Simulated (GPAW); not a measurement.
# Co3W (Pm-3m) in GPAW: further runs

One crystal, Co3W, is run at these levels: PBEsol; tasks: band structure.

Program: GPAW 26.7.0. These are calculated values, not measurements. Logs are shortened: lines on timing, memory, paths and dates and some standing lists are left out, and cuts for length are marked. The log counts tension as positive stress, the text compression.

## (1) The crystal as given

Symmetry: Pm-3m, No. 221, cubic system. Conventional cell: a = 3.567 Å, b = 3.567 Å, c = 3.567 Å, α = 90.00°, β = 90.00°, γ = 90.00°. W (site symmetry m-3m) is surrounded by 12 Co at 2.52 Å. Co (site symmetry 4/mmm) has 4 W at 2.52 Å and 8 Co at 2.52 Å as nearest neighbours.

The cell comes from a database or a generator and needn't be the stable form of this composition.

## (2) Band structure, PBEsol, collinear spin, ferromagnetic start

run.py

```python
from ase import Atoms
from ase.dft.bandgap import bandgap
from ase.io import write
from ase.units import GPa
from gpaw import GPAW, PW, setup_paths

setup_paths.insert(0, '.')

atoms = Atoms(['W', 'Co', 'Co', 'Co'],
              cell=[[3.5668730067, 0.0, 0.0],
                    [0.0, 3.5668730067, 0.0],
                    [0.0, 0.0, 3.5668730067]],
              scaled_positions=[[0.0, 0.0, 0.0],
                                [0.0, 0.5, 0.5],
                                [0.5, 0.0, 0.5],
                                [0.5, 0.5, 0.0]],
              pbc=True)
atoms.set_initial_magnetic_moments([0.0, 2.0, 2.0, 2.0])

calc = GPAW(mode=PW(600),
            xc='PBEsol',
            kpts={'size': (8, 8, 8), 'gamma': True},
            occupations={'name': 'fermi-dirac', 'width': 0.05},
            nbands=40,
            convergence={'density': 1e-05, 'energy': 1e-05},
            maxiter=150,
            txt='gpaw.txt')
atoms.calc = calc
energy = atoms.get_potential_energy()
forces = atoms.get_forces()
stress = atoms.get_stress()
calc.write('gs.gpw')
write('result.traj', atoms)
print(f'Energy: {energy:.6f} eV')
print('Forces (eV/A):')
print(forces.round(4))
print('Stress (GPa):', (stress / GPa).round(3))
print('Moments:', calc.get_magnetic_moments().round(3))
print('Fermi level:', round(calc.get_fermi_level(), 4), 'eV')
print(f'Gap: {bandgap(calc)[0]:.4f} eV, direct: {bandgap(calc, direct=True)[0]:.4f} eV')

path = atoms.cell.bandpath('GXMGRX,MR', npoints=100, eps=1e-4)
bs_calc = calc.fixed_density(kpts=path, symmetry='off', nbands=56,
                             convergence={'bands': 'CBM+6.0', 'eigenstates': 1e-6}, txt='bands.txt')
bs = bs_calc.band_structure()
bs.write('bs.json')
print(f'Gap on the path: {bandgap(bs_calc)[0]:.4f} eV')
```

Potentials or basis: PAW data sets generated in the run's folder for this functional, pw.

The run is started by

```
> gpaw-setup -f PBEsol Co W
> OMP_NUM_THREADS=1 python run.py
```

gpaw.txt:

```text
__  _  _
 | _ |_)|_||  |
 |__||  | ||/\| - 26.7.0

Input parameters:
  mode=PW(ecut=600.0),
  convergence={'density': 1e-05, 'energy': 1e-05},
  kpts=MonkhorstPack(size=(8, 8, 8), gamma=True),
  maxiter=150,
  nbands=40,
  occupations=Occupations(name='fermi-dirac', width=0.05),
  xc=XC(name='PBEsol')

Diagonalizing LCAO Hamiltonian
Converting LCAO to pw mode
   .--------.
  /|        |
 * |        |
 |Co        |
 | .-Co-----.
 |/    Co  /
 W--------*

Atoms  # Å, Bohr magnetons
|   | symbol |        x |        y |        z |    initial magnetic moments |
|---|--------|----------|----------|----------|-----------------------------|
| 0 |      W | 0.000000 | 0.000000 | 0.000000 | ( 0.0000,  0.0000,  0.0000) |
| 1 |     Co | 0.000000 | 1.783437 | 1.783437 | ( 0.0000,  0.0000,  2.0000) |
| 2 |     Co | 1.783437 | 0.000000 | 1.783437 | ( 0.0000,  0.0000,  2.0000) |
| 3 |     Co | 1.783437 | 1.783437 | 0.000000 | ( 0.0000,  0.0000,  2.0000) |

Unit cell  # Å
| periodic |        x |        y |        z |  lengths |    angles |
|----------|----------|----------|----------|----------|-----------|
|      yes | 3.566873 | 0.000000 | 0.000000 | 3.566873 | 90.000000 |
|      yes | 0.000000 | 3.566873 | 0.000000 | 3.566873 | 90.000000 |
|      yes | 0.000000 | 0.000000 | 3.566873 | 3.566873 | 90.000000 |

Number of symmetries: 48
Symmetry operations  # r_c * U_cc + t_c -> r_c
|    | kind |            matrix            |
|----|------|------------------------------|
|  0 |  E   |  1, 0, 0,  0, 1, 0,  0, 0, 1 |
|  1 |  σ   |  1, 0, 0,  0, 1, 0,  0, 0,-1 |
|  2 |  σ   |  1, 0, 0,  0, 0, 1,  0, 1, 0 |
|  3 |  C4  |  1, 0, 0,  0, 0, 1,  0,-1, 0 |
|  4 |  C4  |  1, 0, 0,  0, 0,-1,  0, 1, 0 |
|  5 |  σ   |  1, 0, 0,  0, 0,-1,  0,-1, 0 |
|  6 |  σ   |  1, 0, 0,  0,-1, 0,  0, 0, 1 |
|  7 |  C2  |  1, 0, 0,  0,-1, 0,  0, 0,-1 |
|  8 |  σ   |  0, 1, 0,  1, 0, 0,  0, 0, 1 |
|  9 |  C2  |  0, 1, 0,  1, 0, 0,  0, 0,-1 |
| 10 |  C3  |  0, 1, 0,  0, 0, 1,  1, 0, 0 |
| 11 |  S6  |  0, 1, 0,  0, 0, 1, -1, 0, 0 |
| 12 |  S6  |  0, 1, 0,  0, 0,-1,  1, 0, 0 |
| 13 |  C3  |  0, 1, 0,  0, 0,-1, -1, 0, 0 |
| 14 |  C4  |  0, 1, 0, -1, 0, 0,  0, 0, 1 |
| 15 |  S4  |  0, 1, 0, -1, 0, 0,  0, 0,-1 |
| 16 |  C3  |  0, 0, 1,  1, 0, 0,  0, 1, 0 |
| 17 |  S6  |  0, 0, 1,  1, 0, 0,  0,-1, 0 |
| 18 |  σ   |  0, 0, 1,  0, 1, 0,  1, 0, 0 |
| 19 |  C4  |  0, 0, 1,  0, 1, 0, -1, 0, 0 |
| 20 |  C2  |  0, 0, 1,  0,-1, 0,  1, 0, 0 |
| 21 |  S4  |  0, 0, 1,  0,-1, 0, -1, 0, 0 |
| 22 |  S6  |  0, 0, 1, -1, 0, 0,  0, 1, 0 |
| 23 |  C3  |  0, 0, 1, -1, 0, 0,  0,-1, 0 |
| 24 |  S6  |  0, 0,-1,  1, 0, 0,  0, 1, 0 |
| 25 |  C3  |  0, 0,-1,  1, 0, 0,  0,-1, 0 |
| 26 |  C4  |  0, 0,-1,  0, 1, 0,  1, 0, 0 |
| 27 |  σ   |  0, 0,-1,  0, 1, 0, -1, 0, 0 |
| 28 |  S4  |  0, 0,-1,  0,-1, 0,  1, 0, 0 |
| 29 |  C2  |  0, 0,-1,  0,-1, 0, -1, 0, 0 |
| 30 |  C3  |  0, 0,-1, -1, 0, 0,  0, 1, 0 |
| 31 |  S6  |  0, 0,-1, -1, 0, 0,  0,-1, 0 |
| 32 |  C4  |  0,-1, 0,  1, 0, 0,  0, 0, 1 |
| 33 |  S4  |  0,-1, 0,  1, 0, 0,  0, 0,-1 |
| 34 |  S6  |  0,-1, 0,  0, 0, 1,  1, 0, 0 |
| 35 |  C3  |  0,-1, 0,  0, 0, 1, -1, 0, 0 |
| 36 |  C3  |  0,-1, 0,  0, 0,-1,  1, 0, 0 |
| 37 |  S6  |  0,-1, 0,  0, 0,-1, -1, 0, 0 |
| 38 |  σ   |  0,-1, 0, -1, 0, 0,  0, 0, 1 |
| 39 |  C2  |  0,-1, 0, -1, 0, 0,  0, 0,-1 |
| 40 |  σ   | -1, 0, 0,  0, 1, 0,  0, 0, 1 |
| 41 |  C2  | -1, 0, 0,  0, 1, 0,  0, 0,-1 |
| 42 |  C2  | -1, 0, 0,  0, 0, 1,  0, 1, 0 |
| 43 |  S4  | -1, 0, 0,  0, 0, 1,  0,-1, 0 |
| 44 |  S4  | -1, 0, 0,  0, 0,-1,  0, 1, 0 |
| 45 |  C2  | -1, 0, 0,  0, 0,-1,  0,-1, 0 |
| 46 |  C2  | -1, 0, 0,  0,-1, 0,  0, 0, 1 |
| 47 |  i   | -1, 0, 0,  0,-1, 0,  0, 0,-1 |

BZ-sampling:
  Number of BZ points: 512
  Number of IBZ points: 35

  Monkhorst-Pack size: [8, 8, 8]
  Monkhorst-Pack shift: [0.0625, 0.0625, 0.0625]

K-points  # in reciprocal-cell coordinates
|     |                                coordinates |     weight |
|-----|--------------------------------------------|------------|
|   0 | (  0.00000000,   0.00000000,   0.00000000) | 0.00195312 |
|   1 | (  0.12500000,   0.00000000,   0.00000000) | 0.01171875 |
|   2 | (  0.12500000,   0.12500000,   0.00000000) | 0.02343750 |
|   3 | (  0.12500000,   0.12500000,   0.12500000) | 0.01562500 |
|   4 | (  0.25000000,   0.00000000,   0.00000000) | 0.01171875 |
|   5 | (  0.25000000,   0.12500000,   0.00000000) | 0.04687500 |
|   6 | (  0.25000000,   0.12500000,   0.12500000) | 0.04687500 |
|   7 | (  0.25000000,   0.25000000,   0.00000000) | 0.02343750 |
|   8 | (  0.25000000,   0.25000000,   0.12500000) | 0.04687500 |
|   9 | (  0.25000000,   0.25000000,   0.25000000) | 0.01562500 |
| ... |                                            |            |
|  34 | (  0.50000000,   0.50000000,   0.50000000) | 0.00195312 |

Plane wave coefficients: 1568
Cutoff: 600.0 eV

Spin-components: 2 (collinear spins)
Bands:           40
Projectors:      24
Spin-degeneracy: 1
Datatype:        complex128

Parallelization:
  kpt:    1
  domain: 1
  band:   1

Density:
  Valence electrons: 41.0
  Components: 2
  Grid points: [21 21 21]
  Charge: 0.0  # |e|

Potential:
  Grid points: [21 21 21]

species:
  W:
    name:    Tungsten
    Z:       74.0
    valence: 14
    core:    60
    charge:  0.0  # [|e|]
    compensation charges:
      type: gauss
      rc: 0.40  # [Å]
      lmax: 2
    cutoffs:
      filter: 2.36  # [Å]
      core: 3.02  # [Å]
    projectors
    | kind |    occ | energy [eV] | rcut [Å] |
    |------|--------|-------------|----------|
    |   5s |  2.000 |     -78.864 |    1.344 |
    |   6s |  2.000 |      -5.730 |    1.344 |
    |   5p |  6.000 |     -43.252 |    1.355 |
    |   6p |  0.000 |      -1.338 |    1.355 |
    |   5d |  4.000 |      -4.526 |    1.228 |
    |    d |        |      22.686 |    1.228 |

    Using partial waves for W as LCAO basis

  Co:
    name:    Cobalt
    Z:       27.0
    valence: 9
    core:    18
    charge:  0.0  # [|e|]
    compensation charges:
      type: gauss
      rc: 0.32  # [Å]
      lmax: 2
    cutoffs:
      filter: 1.87  # [Å]
      core: 2.55  # [Å]
    projectors
    | kind |    occ | energy [eV] | rcut [Å] |
    |------|--------|-------------|----------|
    |   4s |  2.000 |      -5.488 |    1.005 |
    |   4p |  0.000 |      -1.248 |    1.058 |
    |   3d |  7.000 |      -8.230 |    1.005 |
    |    s |        |      21.723 |    1.005 |
    |    p |        |      25.963 |    1.058 |
    |    d |        |      18.981 |    1.005 |

    Using partial waves for Co as LCAO basis

Reference energy: -552249.352649  # eV

eigensolver:
  PPCG
  Converge bands: occupied
  niter=2

density mixing:
  MSR1-Mixer
  Pratt-step length: 0.05
  Maximum mixing coefficient: 0.75
  Old densities: 10
  SVD Regularization: 0.005
  Good broyden scale: 1.0
  Trust region scale: 1.0
  Backstep threshold: 4.0
  History deletion threshold: 6.0
  Fourier metric: weight=20.0, sigma=0.015

occupation numbers:
  Fermi-Dirac:
    width: 0.0500  # eV

poisson solver:
  ecut: 4800.0  # eV

xc functional:
  name: PBEsol with 2 nearest neighbor stencil

convergence criteria:
- Maximum integral of absolute [dens]ity change: 1e-05 electrons / valence electron
- Maximum [total energy] change in last 3 cyles: 1e-05 eV / valence electron
- Maximum integral of absolute [eigenst]ate change: 4e-08 eV^2 / valence electron
maximum number of iterations: 150

SCF iterations
|iter     | |      energy | eigst |  dens |  magmom |
|---------|-|-------------|-------|-------|---------|
|iter:   1| |  -39.524884 | +0.39 |       |  +6.0082|
|iter:   2| |  -39.273105 | -1.81 | -0.74 |  +5.7729|
|iter:   3| |  -39.285572 | -1.78 | -0.82 |  +4.4794|
|iter:   4| |  -39.506623 | -2.36 | -0.91 |  +2.7073|
|iter:   5| |  -39.681540 | -2.48 | -1.22 |  +0.9715|
|iter:   6| |  -39.687374 | -3.30 | -1.73 |  +0.6372|
|iter:   7| |  -39.695179 | -3.63 | -1.90 |  +0.5658|
|iter:   8| |  -39.697372 | -4.43 | -2.26 |  +0.6349|
|iter:   9| |  -39.697664 | -4.73 | -2.64 |  +0.6366|
|iter:  10| |  -39.697468c| -5.44 | -3.18 |  +0.6126|
|iter:  11| |  -39.697198 | -5.66 | -3.43 |  +0.5867|
|iter:  12| |  -39.696959 | -5.99 | -3.70 |  +0.5653|
|iter:  13| |  -39.696802c| -6.44 | -4.08 |  +0.5526|
|iter:  14| |  -39.696829c| -7.80c| -4.60 |  +0.5547|
|iter:  15| |  -39.696839c| -7.95c| -5.06c|  +0.5555|

Converged in 15 steps
Energy contributions relative to reference atoms: (reference = -552249.352649)

Energy contributions:
  Kinetic:          25.102436
  Coulomb:         -22.511816
  Zero:             -0.103603
  External:          0.000000
  Xc:              -42.171015
  Entropy:          -0.025682
  Spinorbit:         0.000000
  ----------------------------
  Free energy:     -39.709680
  Extrapolated:    -39.696839

dipole moment: (-23.042027, -23.042027, -23.042027)  # |e|*Ang

Total magnetic moment: (0.000000, 0.000000, 0.555540)

Local magnetic moments
|        x |        y |         z |
|----------|----------|-----------|
| 0.000000 | 0.000000 | -0.080905 |  # W    0
| 0.000000 | 0.000000 |  0.231136 |  # Co   1
| 0.000000 | 0.000000 |  0.231136 |  # Co   2
| 0.000000 | 0.000000 |  0.231136 |  # Co   3

Fermi level: 12.804
Eigenvalues  # (at kpt = [0.000, 0.000, 0.000])
| band index |      eig [eV] | occ [0-1] |      eig [eV] | occ [0-1] |
|------------|---------------|-----------|---------------|-----------|
|          0 |       -61.418 |     1.000 |       -61.455 |     1.000 |
|        ... |               |           |               |           |
|          9 |         8.111 |     1.000 |         8.222 |     1.000 |
|         10 |         8.312 |     1.000 |         8.397 |     1.000 |
|         11 |        10.756 |     1.000 |        10.980 |     1.000 |
|         12 |        10.756 |     1.000 |        10.980 |     1.000 |
|         13 |        10.756 |     1.000 |        10.980 |     1.000 |
|         14 |        12.215 |     1.000 |        12.392 |     1.000 |
|         15 |        12.215 |     1.000 |        12.392 |     1.000 |
|         16 |        12.675 |     0.930 |        12.932 |     0.072 |
|         17 |        12.984 |     0.027 |        13.331 |     0.000 |
|         18 |        12.984 |     0.027 |        13.331 |     0.000 |
|         19 |        12.984 |     0.027 |        13.331 |     0.000 |
|         20 |        14.656 |     0.000 |        14.774 |     0.000 |
|         21 |        14.656 |     0.000 |        14.774 |     0.000 |
|         22 |        15.450 |     0.000 |        15.442 |     0.000 |
|         23 |        15.450 |     0.000 |        15.442 |     0.000 |
|        ... |               |           |               |           |
|         39 |        38.386 |     0.000 |        38.346 |     0.000 |

No gap
No difference between direct/indirect transitions

Forces  # eV/Ang
|        x |        y |        z |
|----------|----------|----------|
| -0.00000 | -0.00000 | -0.00000 |  # W    0
| -0.00000 |  0.00000 | -0.00000 |  # Co   1
|  0.00000 | -0.00000 |  0.00000 |  # Co   2
|  0.00000 |  0.00000 | -0.00000 |  # Co   3

Stress tensor  # eV/Ang^3
|         x |         y |        z |
|-----------|-----------|----------|
|  0.023537 | -0.000000 | 0.000000 |
| -0.000000 |  0.023537 | 0.000000 |
|  0.000000 |  0.000000 | 0.023537 |

# Writing to gs.gpw (mode='')
```

It took 4.8 min on 1 thread of Arm Neoverse V2, shared host; peak memory 0.58 GiB.

Results:

| Quantity | Value |
| --- | --- |
| Free energy | -39.7097 eV |
| Pressure | -3.8 GPa |
| Band gap along the path | none (metal or under the smearing width) |
| Net moment | 0.56 μB per cell |
| Site moments | W -0.08; Co +0.23 μB |

Levels at the corners of the path, in eV from the Fermi level:
Spin up:
```
point  band 17  band 18  band 19  band 20  band 21  band 22  band 23  band 24  band 25  band 26
    Γ    -0.13     0.18     0.18     0.18     1.85     1.85     2.65     2.65     2.65     3.28
    X    -1.19    -1.19    -1.13    -0.38    -0.08    -0.08     0.18     0.99     1.20     3.11
    M    -1.52    -1.28    -1.28    -1.08    -0.88     0.57     0.57     1.03     1.63     1.63
    Γ    -0.13     0.18     0.18     0.18     1.85     1.85     2.65     2.65     2.65     3.28
    R    -0.66    -0.06    -0.06    -0.06     0.10     0.10     0.10     1.51     1.51     1.51
    X    -1.19    -1.19    -1.13    -0.38    -0.08    -0.08     0.18     0.99     1.20     3.11
    M    -1.52    -1.28    -1.28    -1.08    -0.88     0.57     0.57     1.03     1.63     1.63
    R    -0.66    -0.06    -0.06    -0.06     0.10     0.10     0.10     1.51     1.51     1.51
```
Spin down:
```tsv
point	band 16	band 17	band 18	band 19	band 20	band 21	band 22	band 23	band 24	band 25
Γ	-0.41	0.13	0.53	0.53	0.53	1.97	1.97	2.64	2.64	2.64
X	-1.14	-0.95	-0.95	-0.92	-0.19	0.06	0.06	0.53	1.13	1.16
M	-2.34	-1.29	-1.12	-1.12	-0.91	-0.56	0.70	0.70	0.97	1.85
Γ	-0.41	0.13	0.53	0.53	0.53	1.97	1.97	2.64	2.64	2.64
R	-1.80	-0.66	0.08	0.08	0.08	0.25	0.25	0.25	1.70	1.70
X	-1.14	-0.95	-0.95	-0.92	-0.19	0.06	0.06	0.53	1.13	1.16
M	-2.34	-1.29	-1.12	-1.12	-0.91	-0.56	0.70	0.70	0.97	1.85
R	-1.80	-0.66	0.08	0.08	0.08	0.25	0.25	0.25	1.70	1.70
```

Caveat: spin-orbit coupling is left out, which moves the levels of the heavy elements.

## (3) Band structure, PBEsol, collinear spin, ferromagnetic start, spin-orbit coupling

Edit run.py of step 2 so:

```diff
@@ -1 +1,2 @@
+import numpy as np
 from ase import Atoms
@@ -5,2 +6,3 @@
 from gpaw import GPAW, PW, setup_paths
+from gpaw.spinorbit import soc_eigenstates
 
@@ -47 +49,7 @@
 print(f'Gap on the path: {bandgap(bs_calc)[0]:.4f} eV')
+
+soc = soc_eigenstates(bs_calc, theta=90, phi=0)
+np.savetxt('soc_bands.dat', soc.eigenvalues(), fmt='%.4f')
+mesh = soc_eigenstates('gs.gpw', theta=90, phi=0)
+np.savetxt('soc_mesh.dat', mesh.eigenvalues(), fmt='%.4f')
+print('Fermi level with spin-orbit coupling:', round(mesh.fermi_level, 4), 'eV')
```

Potentials or basis: PAW data sets generated in the run's folder for this functional, pw.

The run is started by

```
> gpaw-setup -f PBEsol Co W
> OMP_NUM_THREADS=1 python run.py
```

Run time: 4.9 min. Hardware: 1 thread of Arm Neoverse V2, shared host; peak memory 0.79 GiB.

Results (log left out):

```yaml
Free_energy: -39.7097 eV
Pressure: -3.8 GPa
Band_gap_along_the_path: none (metal or under the smearing width)
Net_moment: 0.56 μB per cell
Site_moments: W -0.08; Co +0.23 μB
```

Levels at the corners of the path, in eV from the Fermi level:
```csv
point,band 37,band 38,band 39,band 40,band 41,band 42,band 43,band 44,band 45,band 46
Γ,0.20,0.51,0.53,0.55,1.82,1.83,1.94,1.94,2.12,2.12
X,-0.94,-0.92,-0.37,-0.19,-0.16,-0.16,0.08,0.09,0.18,0.53
M,-1.12,-1.12,-1.06,-0.90,-0.87,-0.55,0.52,0.52,0.64,0.65
Γ,0.20,0.51,0.53,0.55,1.82,1.83,1.94,1.94,2.12,2.12
R,-0.08,-0.06,-0.04,0.24,0.26,0.27,0.59,0.60,0.60,0.61
X,-0.94,-0.92,-0.37,-0.19,-0.16,-0.16,0.08,0.09,0.18,0.53
M,-1.12,-1.12,-1.06,-0.90,-0.87,-0.55,0.52,0.52,0.64,0.65
R,-0.08,-0.06,-0.04,0.24,0.26,0.27,0.59,0.60,0.60,0.61
```

Caveat: spin-orbit coupling was added after a scalar SCF, so levels and gaps hold it while energy, forces, pressure and moments don't; this program's spin-orbit splittings come out too wide for heavy elements.
